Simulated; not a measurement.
The system is NbB2.

```xyz
3
Lattice="3.0860 0.0000 0.0000 -1.5430 2.6726 0.0000 0.0000 0.0000 3.3060" Properties=species:S:1:pos:R:3 pbc="T T T"
Nb    0.0000    0.0000    0.0000
B     1.5430    0.8909    1.6530
B     0.0000    1.7817    1.6530
```

* Program: an electronic-structure code
* Task: single point
* Functional: PBE
* Potentials or basis: all-electron LAPW, scalar-relativistic
* Cutoff: 298 eV (chosen from the basis error)
* Basis error allowed: 0.001 eV/atom
* k mesh: 10 × 10 × 8
* Occupations: fermi-dirac, width 0.05 eV
* Spin: no spin polarisation

On this cell: pressure 6.4 GPa; largest force under 0.003 eV/Å; band gap on the k mesh none (metal or under the smearing width).

The same run follows on a disturbed copy (atoms moved at random, drawn with an rms of 0.05 Å):

```
Nb B
1.0
     3.08600    0.00000    0.00000
    -1.54300    2.67255    0.00000
     0.00000    0.00000    3.30600
Nb B
1 2
Cartesian
  0.0032 -0.0156 0.0345
  1.5285 0.8822 1.6358
  0.0390 1.7519 1.7127
```

**Question.** What changes?

**Answer.** The energy (extrapolated to zero smearing) moves by +13.9 meV/atom; pressure 6.9 GPa; largest force 0.935 eV/Å; band gap on the k mesh none (metal or under the smearing width).

Forces in eV/Å, atoms in the order of the input:
```
Nb   0.104 -0.040 -0.208
B    0.679 -0.299  0.569
B   -0.784  0.338 -0.361
```

Stress tensor (GPa, compression positive):
```
 7.31 -0.14  0.10
-0.14  7.06 -0.03
 0.10 -0.03  6.34
```

Run times: of two timed runs behind this (PBE single point; inputs of 3 atoms), the shorter needed 7.4 s of wall time and the longer 70 s, on 2 threads of Arm Neoverse V1. Launch command: `dft run input.yaml --threads 2 --pin off --max-ram 5120MiB --backend cpu --events-out ev --progress --plain --runs-dir out`. The hosts were shared, and the program was a development build.
